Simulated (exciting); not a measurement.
# Si (I4/mmm) in exciting: equation of state

How stiff is Si in PBE, and what volume does it want? The cell is scaled to several volumes.

Everything below comes from runs of exciting sodium. Logs are shortened: lines on timing, memory, paths and dates and some standing lists are left out, and cuts for length are marked.

## Step 1: The structure

The structure is tetragonal, space group I4/mmm (No. 139). The conventional cell has a = 3.254 Å, b = 3.254 Å, c = 2.641 Å, α = 90.00°, β = 90.00°, γ = 90.00°. Si (site symmetry 4/mmm) has 10 Si at 2.64 to 2.65 Å as nearest neighbours.

This isn't the form of Si at room conditions, which is diamond.

## Step 2: Equation of state, PBE, 13.14 Å³/atom (volume scaled by 0.94)

input.xml

```xml
<input>
  <title>Si</title>
  <structure speciespath="./" tshift="false">
    <crystal scale="1">
      <basevect>-3.011662695717 3.011662695717 2.444127890150</basevect>
      <basevect>3.011662695717 -3.011662695717 2.444127890150</basevect>
      <basevect>3.011662695717 3.011662695717 -2.444127890150</basevect>
    </crystal>
    <species speciesfile="Si.xml" rmt="2">
      <atom coord="0.000000000000 0.000000000000 0.000000000000"/>
    </species>
  </structure>
  <groundstate do="fromscratch" ngridk="13 13 13" rgkmax="7.5" gmaxvr="14" lmaxapw="10" lmaxmat="10" lmaxvr="8" xctype="GGA_PBE" stype="Fermi Dirac" swidth="0.00183747" nempty="8" ValenceRelativity="iora*" epsengy="1e-05" epspot="1e-05" maxscl="60" outputlevel="normal"/>
</input>
```

Potentials or basis: all-electron LAPW+lo, shipped species files, valence relativity iora*.

On the command line:

```console
OMP_NUM_THREADS=1 exciting_smp
```

INFO.OUT:

```text
================================================================================
EXCITING SODIUM started
[... 10 lines left out ...]

 Lattice vectors (cartesian) :
     -3.0116626957      3.0116626957      2.4441278901
      3.0116626957     -3.0116626957      2.4441278901
      3.0116626957      3.0116626957     -2.4441278901

 Reciprocal lattice vectors (cartesian) :
      0.0000000000      1.0431422676      1.2853634486
      1.0431422676      0.0000000000      1.2853634486
      1.0431422676      1.0431422676     -0.0000000000

 Unit cell volume                           :      88.6740567086
 Brillouin zone volume                      :       2.7973256514

 Species :    1 (Si)
     parameters loaded from                 :    Si.xml
     name                                   :    silicon
     nuclear charge                         :     -14.00000000
     electronic charge                      :      14.00000000
     atomic mass                            :   51196.73454000
     muffin-tin radius                      :       2.00000000
     # of radial points in muffin-tin       :     300

     atomic positions (lattice) :
       1 :   0.00000000  0.00000000  0.00000000

 Total number of atoms per unit cell        :       1

 Spin treatment                             :    spin-unpolarised

 Number of Bravais lattice symmetries       :      16
 Number of crystal symmetries               :      16

 k-point grid                               :      13   13   13
 Total number of k-points                   :     196
 k-point set is reduced with crystal symmetries

 R^MT_min * |G+k|_max (rgkmax)              :       7.50000000
 Species with R^MT_min                      :       1 (Si)
 Maximum |G+k| for APW functions            :       3.75000000
 Maximum |G| for potential and density      :      14.00000000

 G-vector grid sizes                        :      24    24    24
 Total number of G-vectors                  :    4079

 Maximum angular momentum used for
     APW functions                          :      10
     computing H and O matrix elements      :      10
     potential and density                  :       8
     inner part of muffin-tin               :       2

 Total nuclear charge                       :     -14.00000000
 Total electronic charge                    :      14.00000000
 Total core charge                          :      10.00000000
 Total valence charge                       :       4.00000000

 Number of empty states                     :       8
 Total number of valence states             :      11

 Maximum Hamiltonian size                   :      91
 Maximum number of plane-waves              :      87
 Total number of local-orbitals             :       4

 Exchange-correlation type                  :      20
     Perdew-Burke-Ernzerhof, Phys. Rev. Lett. 77, 3865 (1996)
     Generalised gradient approximation (GGA)

 Smearing scheme                            :    Fermi-Dirac
 Smearing width                             :       0.00183747

 Using multisecant Broyden potential mixing
[... 16 lines left out ...]
+ SCF iteration number :    1                                                  +
++++++++++++++++++++++++++++++++++++++++++++++++++++++++++++++++++++++++++++++++
 Total energy                               :      -289.71703078
 _______________________________________________________________
 Fermi energy                               :         0.40079995
 Kinetic energy                             :       291.20584263
 Coulomb energy                             :      -560.00146194
 Exchange energy                            :       -20.34611766
 Correlation energy                         :        -0.57529380

 DOS at Fermi energy (states/Ha/cell)       :        16.33105701

 Electron charges :
     core                                   :        10.00000000
     core leakage                           :         0.00376309
     valence                                :         4.00000000
     interstitial                           :         2.26284471
     charge in muffin-tin spheres :
                  atom     1    Si          :        11.73715529
     total charge in muffin-tins            :        11.73715529
     total charge                           :        14.00000000
[... 203 lines left out ...]
 Electron charges :
     core                                   :        10.00000000
     core leakage                           :         0.00368135
     valence                                :         4.00000000
     interstitial                           :         2.25090554
     charge in muffin-tin spheres :
                  atom     1    Si          :        11.74909446
     total charge in muffin-tins            :        11.74909446
     total charge                           :        14.00000000

 RMS change in effective potential (target) :  0.117193E-07  ( 0.100000E-04)
 Absolute change in total energy   (target) :  0.449008E-06  ( 0.100000E-04)
 Charge distance                   (target) :  0.656010E-07  ( 0.100000E-04)

++++++++++++++++++++++++++++++++++++++++++++++++++++++++++++++++++++++++++++++++
| Convergency criteria checked for the last 2 iterations                       +
| Convergence targets achieved. Performing final SCF iteration                 +
++++++++++++++++++++++++++++++++++++++++++++++++++++++++++++++++++++++++++++++++
 Total energy                               :      -290.01610832
 _______________________________________________________________
 Fermi energy                               :         0.39633595
 Kinetic energy                             :       290.90188747
 Coulomb energy                             :      -559.99316576
 Exchange energy                            :       -20.34982507
 Correlation energy                         :        -0.57500496

 DOS at Fermi energy (states/Ha/cell)       :        16.12705357

 Electron charges :
     core                                   :        10.00000000
     core leakage                           :         0.00368135
     valence                                :         4.00000000
     interstitial                           :         2.25090555
     charge in muffin-tin spheres :
                  atom     1    Si          :        11.74909445
     total charge in muffin-tins            :        11.74909445
     total charge                           :        14.00000000

++++++++++++++++++++++++++++++++++++++++++++++++++++++++++++++++++++++++++++++++
[... 7 lines left out ...]

--------------------------------------------------------------------------------
- CAUTION! Warnings have been written in file WARNING.OUT !                    -
--------------------------------------------------------------------------------
================================================================================
| EXCITING SODIUM stopped                                                      =
================================================================================
```

WARNINGS.OUT:

```text
Inversion symmetry is present. Consider using input%groundstate%solver%type = "inversionsymmetry"
```

It took 18 s on 1 thread of Arm Neoverse V1, shared host; peak memory 0.09 GiB.

What came out:

- Free energy: -7891.7451 eV
- Band gap on the k mesh: none (metal or under the smearing width)
- All electrons inside the program's atomic spheres: Si 11.75 (radii Si 2.0 bohr)

Caveat: the log's total energy holds no entropy term; the free energy is that total less TS from the occupations.

## Step 3: Equation of state, PBE, 13.42 Å³/atom (volume scaled by 0.96)

Edit input.xml of step 2 so:

```diff
@@ -4,5 +4,5 @@
     <crystal scale="1">
-      <basevect>-3.011662695717 3.011662695717 2.444127890150</basevect>
-      <basevect>3.011662695717 -3.011662695717 2.444127890150</basevect>
-      <basevect>3.011662695717 3.011662695717 -2.444127890150</basevect>
+      <basevect>-3.032872286698 3.032872286698 2.461340625530</basevect>
+      <basevect>3.032872286698 -3.032872286698 2.461340625530</basevect>
+      <basevect>3.032872286698 3.032872286698 -2.461340625530</basevect>
     </crystal>
```

Potentials or basis: all-electron LAPW+lo, shipped species files, valence relativity iora*.

On the command line:

```console
OMP_NUM_THREADS=1 exciting_smp
```

Wall time 19 s (1 thread of Arm Neoverse V1, shared host); peak memory 0.09 GiB.

It converged, with:

```
Free energy                                       : -7891.7620 eV
Band gap on the k mesh                            : none (metal or under the smearing width)
All electrons inside the program's atomic spheres : Si 11.73 (radii Si 2.0 bohr)
```

Caveat: the log's total energy holds no entropy term; the free energy is that total less TS from the occupations.

## Step 4: Equation of state, PBE, 13.70 Å³/atom (volume scaled by 0.98)

Edit input.xml of step 3 so:

```diff
@@ -4,5 +4,5 @@
     <crystal scale="1">
-      <basevect>-3.032872286698 3.032872286698 2.461340625530</basevect>
-      <basevect>3.032872286698 -3.032872286698 2.461340625530</basevect>
-      <basevect>3.032872286698 3.032872286698 -2.461340625530</basevect>
+      <basevect>-3.053789308202 3.053789308202 2.478315924758</basevect>
+      <basevect>3.053789308202 -3.053789308202 2.478315924758</basevect>
+      <basevect>3.053789308202 3.053789308202 -2.478315924758</basevect>
     </crystal>
```

On the command line:

```console
OMP_NUM_THREADS=1 exciting_smp
```

Run time: 19 s. Hardware: 1 thread of Arm Neoverse V1, shared host; peak memory 0.09 GiB.

Results (log left out):

```
Free energy                                       : -7891.7744 eV
Band gap on the k mesh                            : none (metal or under the smearing width)
All electrons inside the program's atomic spheres : Si 11.72 (radii Si 2.0 bohr)
```

Caveat: the log's total energy holds no entropy term; the free energy is that total less TS from the occupations.

## Step 5: Equation of state, PBE, 13.98 Å³/atom

Edit input.xml of step 4 so:

```diff
@@ -4,5 +4,5 @@
     <crystal scale="1">
-      <basevect>-3.053789308202 3.053789308202 2.478315924758</basevect>
-      <basevect>3.053789308202 -3.053789308202 2.478315924758</basevect>
-      <basevect>3.053789308202 3.053789308202 -2.478315924758</basevect>
+      <basevect>-3.074423645765 3.074423645765 2.495061810668</basevect>
+      <basevect>3.074423645765 -3.074423645765 2.495061810668</basevect>
+      <basevect>3.074423645765 3.074423645765 -2.495061810668</basevect>
     </crystal>
```

On the command line:

```console
OMP_NUM_THREADS=1 exciting_smp
```

Run time: 20 s. Hardware: 1 thread of Arm Neoverse V1, shared host; peak memory 0.09 GiB.

The run converged. Its results:

```yaml
Free_energy: -7891.7827 eV
Band_gap_on_the_k_mesh: none (metal or under the smearing width)
All_electrons_inside_the_program's_atomic_spheres: Si 11.70 (radii Si 2.0 bohr)
```

Caveat: the log's total energy holds no entropy term; the free energy is that total less TS from the occupations.

## Step 6: Equation of state, PBE, 14.26 Å³/atom (volume scaled by 1.02)

Edit input.xml of step 5 so:

```diff
@@ -4,5 +4,5 @@
     <crystal scale="1">
-      <basevect>-3.074423645765 3.074423645765 2.495061810668</basevect>
-      <basevect>3.074423645765 -3.074423645765 2.495061810668</basevect>
-      <basevect>3.074423645765 3.074423645765 -2.495061810668</basevect>
+      <basevect>-3.094784660710 3.094784660710 2.511585880337</basevect>
+      <basevect>3.094784660710 -3.094784660710 2.511585880337</basevect>
+      <basevect>3.094784660710 3.094784660710 -2.511585880337</basevect>
     </crystal>
```

Potentials or basis: all-electron LAPW+lo, shipped species files, valence relativity iora*.

On the command line:

```console
OMP_NUM_THREADS=1 exciting_smp
```

INFO.OUT:

```text
================================================================================
EXCITING SODIUM started
[... 10 lines left out ...]

 Lattice vectors (cartesian) :
     -3.0947846607      3.0947846607      2.5115858803
      3.0947846607     -3.0947846607      2.5115858803
      3.0947846607      3.0947846607     -2.5115858803

 Reciprocal lattice vectors (cartesian) :
     -0.0000000000      1.0151247980      1.2508402274
      1.0151247980     -0.0000000000      1.2508402274
[... 345 lines left out ...]
| Convergence targets achieved. Performing final SCF iteration                 +
++++++++++++++++++++++++++++++++++++++++++++++++++++++++++++++++++++++++++++++++
 Total energy                               :      -290.01765217
 _______________________________________________________________
 Fermi energy                               :         0.35701175
 Kinetic energy                             :       290.82218231
 Coulomb energy                             :      -559.94562880
 Exchange energy                            :       -20.32363613
 Correlation energy                         :        -0.57056955

 DOS at Fermi energy (states/Ha/cell)       :        16.97405158

 Electron charges :
     core                                   :        10.00000000
     core leakage                           :         0.00364104
     valence                                :         4.00000000
     interstitial                           :         2.31252245
     charge in muffin-tin spheres :
                  atom     1    Si          :        11.68747755
     total charge in muffin-tins            :        11.68747755
     total charge                           :        14.00000000

++++++++++++++++++++++++++++++++++++++++++++++++++++++++++++++++++++++++++++++++
[... 7 lines left out ...]

--------------------------------------------------------------------------------
- CAUTION! Warnings have been written in file WARNING.OUT !                    -
--------------------------------------------------------------------------------
================================================================================
| EXCITING SODIUM stopped                                                      =
================================================================================
```

Wall time 22 s (1 thread of Arm Neoverse V1, shared host); peak memory 0.09 GiB.

What came out:

```
Free energy                                       : -7891.7873 eV
Band gap on the k mesh                            : none (metal or under the smearing width)
All electrons inside the program's atomic spheres : Si 11.69 (radii Si 2.0 bohr)
```

Caveat: the log's total energy holds no entropy term; the free energy is that total less TS from the occupations.

## Step 7: Equation of state, PBE, 14.54 Å³/atom (volume scaled by 1.04)

Edit input.xml of step 6 so:

```diff
@@ -4,5 +4,5 @@
     <crystal scale="1">
-      <basevect>-3.094784660710 3.094784660710 2.511585880337</basevect>
-      <basevect>3.094784660710 -3.094784660710 2.511585880337</basevect>
-      <basevect>3.094784660710 3.094784660710 -2.511585880337</basevect>
+      <basevect>-3.114881227949 3.114881227949 2.527895336644</basevect>
+      <basevect>3.114881227949 -3.114881227949 2.527895336644</basevect>
+      <basevect>3.114881227949 3.114881227949 -2.527895336644</basevect>
     </crystal>
```

On the command line:

```console
OMP_NUM_THREADS=1 exciting_smp
```

Wall time 23 s (1 thread of Arm Neoverse V1, shared host); peak memory 0.09 GiB.

The run converged. Its results:

* Free energy: -7891.7886 eV
* Band gap on the k mesh: none (metal or under the smearing width)
* All electrons inside the program's atomic spheres: Si 11.67 (radii Si 2.0 bohr)

Caveat: the log's total energy holds no entropy term; the free energy is that total less TS from the occupations.

## Step 8: Equation of state, PBE, 14.82 Å³/atom (volume scaled by 1.06)

Edit input.xml of step 7 so:

```diff
@@ -4,5 +4,5 @@
     <crystal scale="1">
-      <basevect>-3.114881227949 3.114881227949 2.527895336644</basevect>
-      <basevect>3.114881227949 -3.114881227949 2.527895336644</basevect>
-      <basevect>3.114881227949 3.114881227949 -2.527895336644</basevect>
+      <basevect>-3.134721770745 3.134721770745 2.543997014918</basevect>
+      <basevect>3.134721770745 -3.134721770745 2.543997014918</basevect>
+      <basevect>3.134721770745 3.134721770745 -2.543997014918</basevect>
     </crystal>
```

On the command line:

```console
OMP_NUM_THREADS=1 exciting_smp
```

It took 23 s on 1 thread of Arm Neoverse V1, shared host; peak memory 0.09 GiB.

The run converged. Its results:

- Free energy: -7891.7870 eV
- Band gap on the k mesh: none (metal or under the smearing width)
- All electrons inside the program's atomic spheres: Si 11.66 (radii Si 2.0 bohr)

Caveat: the log's total energy holds no entropy term; the free energy is that total less TS from the occupations.

## Step 9: Equation of state, PBE

Potentials or basis: all-electron LAPW+lo, shipped species files, valence relativity iora*.

This step only gathers the single runs of the series.

What came out:

```yaml
Equilibrium_volume: 14.52 Å³/atom
Bulk_modulus_at_fixed_shape_and_positions: 87 GPa
Pressure_derivative_of_the_bulk_modulus: "5.0 (rough: it moves with the points fitted)"
```

Energy against volume, from the lowest point:
| volume (Å³/atom) | energy (meV/atom) |
| --- | --- |
| 13.140 | 43.49 |
| 13.420 | 26.55 |
| 13.699 | 14.14 |
| 13.979 | 5.84 |
| 14.258 | 1.29 |
| 14.538 | 0.00 |
| 14.818 | 1.52 |

Caveat: the cell was scaled at fixed shape and fractional positions, which overstates the stiffness of a crystal with free parameters, most of all of layers and chains.
